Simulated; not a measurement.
## NiCl₂: input and output of an SCF run

NiCl₂ is taken in the coordinates of a database entry, unrelaxed (space group C2/m, primitive cell doubled), 6 atoms in the cell. Forces or pressure are large there, so the entry is far from the computed equilibrium and may be faulty or of a sample under other conditions, or the chosen U doesn't suit it. Source: COD entry 5910127; the sample's temperature and pressure aren't taken into account, and it need not be the stable phase.

The calculation used DFT, PBEsol+U, PAW, plane waves, scalar-relativistic (development build ahead of 0.2.0).

Input:

```yaml
crystal:
  lattice:
    - [3.04036178, -1.77176442, 0.0]
    - [6.08072356, 3.54352883, 0.0]
    - [-2.03642156, 0.0, 5.78185684]
  atoms:
    - { symbol: Ni, position: [0.0, 0.0, 0.0], spin: 2.0 }
    - { symbol: Ni, position: [0.0, 0.5, 0.0], spin: 2.0 }
    - { symbol: Cl, position: [0.25, 0.125, 0.75] }
    - { symbol: Cl, position: [0.25, 0.625, 0.75] }
    - { symbol: Cl, position: [0.75, 0.375, 0.25] }
    - { symbol: Cl, position: [0.75, 0.875, 0.25] }
  symmetry: { detect: false, time_reversal: true }
magnetization:
  spin_polarized: true
hamiltonian:
  xc: pbesol
  pseudopotentials: { kind: paw }
  hubbard:
    sites:
      - { site: 0, l: d, u_eff: 6.2, starting_ns: [{ spin: up, occupation_matrix: s0up }, { spin: down, occupation_matrix: s0down }] }
      - { site: 1, l: d, u_eff: 6.2, starting_ns: [{ spin: up, occupation_matrix: s1up }, { spin: down, occupation_matrix: s1down }] }
    occupation_matrices:
      s0up:
        matrix:
          - [0.999999, 0.0, 0.0, 0.0, 0.0]
          - [0.0, 0.999999, 0.0, 0.0, 0.0]
          - [0.0, 0.0, 0.999999, 0.0, 0.0]
          - [0.0, 0.0, 0.0, 0.999999, 0.0]
          - [0.0, 0.0, 0.0, 0.0, 0.999999]
      s0down:
        matrix:
          - [0.444821, -0.151442, -0.30478, -0.10778, 0.345706]
          - [-0.151442, 0.78281, 0.100202, -0.362507, 0.07504]
          - [-0.30478, 0.100202, 0.208846, 0.075793, -0.237808]
          - [-0.10778, -0.362507, 0.075793, 0.244046, -0.188983]
          - [0.345706, 0.07504, -0.237808, -0.188983, 0.319478]
      s1up:
        matrix:
          - [0.999999, 0.0, 0.0, 0.0, 0.0]
          - [0.0, 0.999999, 0.0, 0.0, 0.0]
          - [0.0, 0.0, 0.999999, 0.0, 0.0]
          - [0.0, 0.0, 0.0, 0.999999, 0.0]
          - [0.0, 0.0, 0.0, 0.0, 0.999999]
      s1down:
        matrix:
          - [0.437566, -0.232601, 0.00974, 0.312689, -0.306804]
          - [-0.232601, 0.369945, -0.350558, 0.08473, 0.221159]
          - [0.00974, -0.350558, 0.764316, -0.035029, 0.23648]
          - [0.312689, 0.08473, -0.035029, 0.822434, 0.199638]
          - [-0.306804, 0.221159, 0.23648, 0.199638, 0.605738]
basis:
  ecutwfc: 420
kpoints:
  mp_grid: { grid: [6, 3, 4] }
scf:
  occupations: { method: gaussian, width: 0.05 }
  lower_state_search: "off"
  max_iter: 200
output:
  forces: true
  stress: true
  write_density: true
  write_potential: true
  elf: true
  volumetric_format: npy
```

Command:
```sh
dft run input.yaml --threads 2 --pin off --max-ram 5120MiB --backend cpu --events-out ev --progress --plain --runs-dir out
```

Program output, abridged:

```
Ni: projections on atomic orbitals take those of the free atom [Ne] 3s2 3p6 3d8 4s2, of charge +0.00 (hamiltonian.pseudopotentials.projection_atoms); the dataset's partial waves leave at most 1.6e-6 of an orbital's norm unspanned inside its sphere
Cl: projections on atomic orbitals take those of the free atom [Ne] 3s2 3p5, of charge +0.00 (hamiltonian.pseudopotentials.projection_atoms); the dataset's partial waves leave at most 2.1e-7 of an orbital's norm unspanned inside its sphere
Pseudopotentials: kind: paw
Pseudopotential: Ni, paw, valence charge 18, recommended cutoff 420 eV (normal), Ni.paw
Pseudopotential: Cl, paw, valence charge 7, recommended cutoff 420 eV (normal), Cl.paw
Functional definition: PBEsol
Crystal: 6 atoms, lattice volume = 124.583 Å³
Basis set: ecut = 420 eV, 2445 PW (Γ), exchange–correlation on 48×96×90 points (8 copies of the dense FFT grid, shifted against one another)
Bands: 41, of which v1, the nominal top of the filled ones, is band 32 counted from 1 (31 counted from 0)
Symmetry: 1 space group operations
k-points: 38 of 72 (time reversal used)
Non-local potential: Ni, projectors of the file, l = 0: 3, l = 1: 2, l = 2: 3, l = 3: 1
Non-local potential: Cl, projectors of the file, l = 0: 2, l = 1: 2, l = 2: 2
PAW frozen core: Ni, regenerated for the run's functional, and the local potential with it (the file was generated under x = pbe(κ = 0.804, μ = 0.2195149727645171), c = pbe(β = 0.06672455060314922))
PAW frozen core: Cl, regenerated for the run's functional, and the local potential with it (the file was generated under x = pbe(κ = 0.804, μ = 0.2195149727645171), c = pbe(β = 0.06672455060314922))
Initial density: superposition of atomic densities (chi_scale 0.1, normalization cell, long waves kept (reshape's long-wave potential 0.27 eV rms))
Starting moments: Σ|m| = 4 μB on 2 of 6 sites
Initial wavefunctions: pseudopotential atomic-orbital guess
Functional: x = pbesol(κ = 0.804, μ = 0.12345679012345678), c = pbesol(β = 0.046)
SCF iter   1: F=—  HF=-15864.107497 eV  |F-HF|=—  |Δ(HF+E_count)|=         —  Δρ=2.69e-1 (↑6.20e-2 ↓2.69e-1)  dr2=1.38e2  dr2_m=1.34e1  M=0.759 μB ∫|m|=0.776 μB  β_m=0.30  ethr=3.10e-3  ⟨swp⟩=7.4  Hψ=12677  notcnv=0  defer=2
preconditioner: auto → Kerker (q_TF=auto, 2.442 Å⁻¹)  [metal: Δε(μ)=0.014 eV  Ē_g=12.487 eV  σ=0.050 eV  W_gap=0.16  n_scr=32 (ndim 8)  ℏωp=23.0 eV  f_vac=0.046  D(μ)=8.43/eV (n_scr^D=84)]
spin=Collinear: Kerker preconditioning applied to the charge; magnetization (m = ρ↑ − ρ↓) channel mixes plain (no charge-response kernel on spin).
SCF iter   2: F=—  HF=-15850.754120 eV  |F-HF|=—  |Δ(HF+E_count)|=    1.34e1  Δρ=1.05e-1 (↑2.59e-2 ↓1.05e-1)  dr2=7.01e0  dr2_m=2.67e0  M=4.000 μB ∫|m|=4.016 μB  β_m=1.00  ethr=3.10e-3  ⟨swp⟩=4.0  Hψ=8926  notcnv=0  defer=228
SCF iter   3: F=—  HF=-15849.582510 eV  |F-HF|=—  |Δ(HF+E_count)|=    1.17e0  Δρ=4.32e-2 (↑3.15e-2 ↓4.32e-2)  dr2=2.92e0  dr2_m=4.71e-1  M=4.000 μB ∫|m|=4.039 μB  β_m=0.30  ethr=3.10e-3  ⟨swp⟩=3.4  Hψ=6634  notcnv=0  defer=267
SCF iter   4: F=—  HF=-15850.942611 eV  |F-HF|=—  |Δ(HF+E_count)|=    1.36e0  Δρ=2.62e-2 (↑2.15e-2 ↓2.62e-2)  dr2=1.88e0  dr2_m=2.41e-1  M=4.000 μB ∫|m|=4.037 μB  β_m=0.30  ethr=3.10e-3  ⟨swp⟩=2.1  Hψ=5544  notcnv=0  defer=364
SCF iter   5: F=—  HF=-15851.646622 eV  |F-HF|=—  |Δ(HF+E_count)|=   7.04e-1  Δρ=1.46e-2 (↑1.46e-2 ↓1.20e-2)  dr2=4.75e-1  dr2_m=8.74e-2  M=4.000 μB ∫|m|=4.040 μB  β_m=0.30  ethr=2.94e-3  ⟨swp⟩=2.7  Hψ=5652  notcnv=0  defer=364
Mixer restart at iter 5: flushing history
spin-set hold released at iteration 5 (site moments contracting): the magnetisation degrees of freedom join the quasi-Newton model from the next iteration; the mixer history was flushed
SCF iter   6: F=—  HF=-15852.023376 eV  |F-HF|=—  |Δ(HF+E_count)|=   3.77e-1  Δρ=1.14e-2 (↑7.72e-3 ↓1.14e-2)  dr2=2.08e-1  dr2_m=6.82e-2  M=4.000 μB ∫|m|=4.045 μB  β_m=0.55  ethr=7.41e-4  ⟨swp⟩=2.5  Hψ=5984  notcnv=0  defer=362
[... 24 iterations left out ...]
SCF iter  31: F=—  HF=-15853.817134 eV  |F-HF|=—  |Δ(HF+E_count)|=   7.77e-5  Δρ=6.42e-5 (↑1.71e-5 ↓6.42e-5)  dr2=4.58e-6  dr2_m=9.79e-7  M=4.000 μB ∫|m|=4.065 μB  β_m=0.94  ethr=1.12e-7  ⟨swp⟩=2.2  Hψ=4626  notcnv=0  defer=362
SCF iter  32: F=—  HF=-15853.817156 eV  |F-HF|=—  |Δ(HF+E_count)|=   2.21e-5  Δρ=6.57e-5 (↑2.43e-5 ↓6.57e-5)  dr2=4.20e-6  dr2_m=7.73e-7  M=4.000 μB ∫|m|=4.065 μB  β_m=0.97  ethr=7.15e-9  ⟨swp⟩=2.0  Hψ=5102  notcnv=0  defer=362
SCF iter  33: F=—  HF=-15853.817182 eV  |F-HF|=—  |Δ(HF+E_count)|=   2.54e-5  Δρ=6.61e-5 (↑4.16e-5 ↓6.61e-5)  dr2=5.72e-6  dr2_m=5.75e-7  M=4.000 μB ∫|m|=4.065 μB  β_m=0.92  ethr=6.56e-9  ⟨swp⟩=2.0  Hψ=5187  notcnv=0  defer=362
SCF iter  34: F=—  HF=-15853.817193 eV  |F-HF|=—  |Δ(HF+E_count)|=   1.13e-5  Δρ=4.54e-5 (↑2.54e-5 ↓4.54e-5)  dr2=2.80e-6  dr2_m=3.29e-7  M=4.000 μB ∫|m|=4.065 μB  β_m=0.94  ethr=6.56e-9  ⟨swp⟩=2.0  Hψ=5101  notcnv=0  defer=362
SCF iter  35: F=—  HF=-15853.817196 eV  |F-HF|=—  |Δ(HF+E_count)|=   2.48e-6  Δρ=1.67e-5 (↑8.61e-6 ↓1.67e-5)  dr2=5.18e-7  dr2_m=5.24e-8  M=4.000 μB ∫|m|=4.065 μB  β_m=0.97  ethr=4.37e-9  ⟨swp⟩=2.0  Hψ=5112  notcnv=0  defer=362
SCF iter  36: F=—  HF=-15853.817196 eV  |F-HF|=—  |Δ(HF+E_count)|=   6.59e-7  Δρ=1.18e-5 (↑3.23e-6 ↓1.18e-5)  dr2=1.74e-7  dr2_m=2.72e-8  M=4.000 μB ∫|m|=4.065 μB  β_m=0.99  ethr=8.10e-10  ⟨swp⟩=2.0  Hψ=5164  notcnv=0  defer=362
SCF iter  37: F=-15853.817196 eV  HF=-15853.817196 eV  |F-HF|=8.85e-9  |Δ(HF+E_count)|=   1.76e-7  Δρ=4.57e-6 (↑2.06e-6 ↓4.57e-6)  dr2=2.99e-8  dr2_m=4.44e-9  M=4.000 μB ∫|m|=4.065 μB  ethr=1.56e-10  ⟨swp⟩=15.0  Hψ=22726  notcnv=0
WARN: hamiltonian.hubbard: on 2 of 4 specified blocks the occupation matrix of this SCF's result fails the test of the specified filling. At site 0 ↓ (sites count from 0 in the list of atoms of the cell that this SCF solves) the least filled combination of the orbitals specified full has occupation 0.553, and the fullest combination of the orbitals specified empty has occupation 0.997; the filling counts as kept where the first is at least 0.75 and exceeds the second by more than 0.25. The same holds at site 1 ↓. [...]
SCF 1 converged in 37 iterations: F = -15853.817196 eV  dr2 = 2.99e-8
  greatest PAW one-centre occupation: 1.002 electrons in one spin orbital (limit 2), on the Ni atom at site 0 (counted from 0), in its partial waves of l = 1
SCF converged after 37 iterations
Magnetization: 4.0000 μB (34.0000 up, 30.0000 down)
Absolute magnetization: 4.0611 μB (∫|ρ↑−ρ↓|, with the PAW one-centre terms)
Spin contamination: 0.0041 ħ² per cell (⟨S²⟩ above its minimum at these occupations)
Per-site moments (μB) at R_I (Å): [(1.6991, 1.0277), (1.6991, 1.0277), (0.1203, 1.0277), (0.1203, 1.0277), (0.1203, 1.0277), (0.1203, 1.0277)]
Free energy (F): -15853.817196 eV
Harris-Foulkes:  -15853.817196 eV  (|F-HF|=8.85e-9)
Internal energy: -15853.817196 eV  (E = F + TS)
E sigma→0 (E₀):  -15853.817196 eV
Fermi energy:    5.460177 eV
--- Per-component energies (eV) ---
  E_band       = -1141.262471
  E_kinetic    = 1184.244534
  E_local      = -12169.781902  (includes V_loc(G=0)·N_el)
  E_nonlocal   = 1399.198550
  E_hartree    = 5110.885892
  E_xc         = -582.697839
  E_vxc        = -690.705432  (∫ρ·V_xc dr)
  E_hubbard    = 1.772724  (on-site DFT+U / exact-exchange correction)
  E_vhub       = -47.945318  (the Hubbard potential's part of the band-sum identity)
  E_paw        = -5759.550926  (= ΣΔE_a)
  E_vpaw       = -1038.056755  (= ΣTr[D̂ρ^β])
  E_aug_tail   = 0.001341  (compensation charges beyond the density's cutoff)
  E_ewald      = -5038.597878
  E_core_change = 0.708306  (= ΣΔE_core)
  E_smearing   = -0.000000  (= −TS)
  E_closure    = 0.000000  (closes the sum)
  Σ components = -15853.817196   (vs F -15853.817196, Δ=0.00e0)
--- Specified on-site occupations, and those of the state reported ---
  electrons in the specified blocks: 15.0000 specified, 16.6099 found
  site 0 (l=d) ↓: largest change of an orbital's occupation 0.9969; electrons 2.0000 specified, 3.3121 found; spectral distance 1.0224
  site 1 (l=d) ↓: largest change of an orbital's occupation 0.9828; electrons 3.0000 specified, 3.3121 found; spectral distance 0.2272
  site 0 (l=d) ↑: largest change of an orbital's occupation 0.0015; electrons 5.0000 specified, 4.9929 found; spectral distance 0.0032
  site 1 (l=d) ↑: largest change of an orbital's occupation 0.0015; electrons 5.0000 specified, 4.9929 found; spectral distance 0.0032
--- Forces (eV/Å), atoms counted from 1 ---
  atom   1  Ni    -0.00000007    -0.00000003     0.00000002
  atom   2  Ni     0.00000002    -0.00000006    -0.00000007
  atom   3  Cl    -0.00679483     0.00000393     1.15435683
  atom   4  Cl    -0.00683861     0.00000422     1.15428304
  atom   5  Cl     0.00683862    -0.00000421    -1.15428301
  atom   6  Cl     0.00679484    -0.00000393    -1.15435678
  max |Σ_I F_I| component: 7.47e-8 eV/Å
--- Stress (GPa, compression-positive) ---
       -4.847169      -0.000040       0.083971
        0.000163      -5.373723      -0.000045
        0.084019      -0.000024      -6.774412
  P = ⅓ Tr σ = -5.6651 GPa (-56.651 kbar)
--- Band table (eV; the first three rows and the last of 76) ---
  k-point 0 ↑: bands = ["-99.8865", "-99.8863", "-60.4049", "-60.4047", "-60.3869", "-60.3854", "-60.3751", "-60.3742", "-10.2786", "-9.4332", "-9.3797", "-9.3061", "-2.2861", "-2.2759", "-2.2136", "-1.9230", "-1.5354", "-1.4726", "-0.9654", "-0.9516", "-0.9002", "-0.7484", "0.6482", "0.7931", "0.8168", "2.1471", "2.6951", "3.1460", "3.6438", "3.6739", "3.6867", "3.7320", "3.9650", "3.9932", "8.6427", "9.9173", "10.8397", "11.8007", "13.1915", "13.7765", "13.7986"]
  k-point 1 ↑: bands = ["-99.8865", "-99.8863", "-60.4049", "-60.4047", "-60.3869", "-60.3854", "-60.3751", "-60.3742", "-10.1879", "-9.5020", "-9.4163", "-9.3205", "-2.2842", "-2.2740", "-2.2098", "-1.8777", "-1.5076", "-1.4364", "-0.9657", "-0.9518", "-0.9128", "-0.7478", "0.5873", "0.7185", "0.9018", "2.2862", "2.5737", "3.0806", "3.5666", "3.5975", "3.6029", "3.8432", "4.0383", "4.0680", "9.2706", "9.4425", "10.9241", "11.4482", "13.0928", "13.4500", "13.9511"]
  k-point 2 ↑: bands = ["-99.8865", "-99.8863", "-60.4049", "-60.4047", "-60.3869", "-60.3854", "-60.3751", "-60.3742", "-10.0472", "-9.6738", "-9.3899", "-9.3444", "-2.2824", "-2.2722", "-2.2061", "-1.8289", "-1.5429", "-1.3438", "-0.9659", "-0.9521", "-0.9223", "-0.7472", "0.5028", "0.5160", "1.4428", "2.2113", "2.4703", "2.5023", "3.5083", "3.5438", "3.9768", "3.9825", "4.0927", "4.1229", "9.0423", "9.9458", "10.9283", "10.9696", "12.7343", "13.9926", "14.0190"]
  k-point 37 ↓: bands = ["-97.7865", "-97.7863", "-58.3363", "-58.3361", "-58.3360", "-58.3357", "-58.3314", "-58.3307", "-9.2601", "-9.1643", "-9.0678", "-8.9855", "-0.5909", "-0.5096", "-0.0294", "-0.0103", "0.0307", "0.0634", "0.9768", "1.1184", "1.2751", "1.3920", "2.0660", "2.2981", "2.3031", "2.5056", "2.6932", "2.7903", "2.9337", "2.9765", "6.8230", "6.9645", "7.0476", "7.1681", "10.1205", "10.4886", "12.0603", "12.2732", "12.9579", "13.6838", "13.7517"]
```

Among 15 converged runs of this cell from various starts and settings, this end is the lowest found.

A static U favours moments and orbital order; the result depends on U and need not be the measured state.

The run took 70 s on 2 threads of Arm Neoverse V2, with other jobs on the host, peak memory 0.59 GiB.
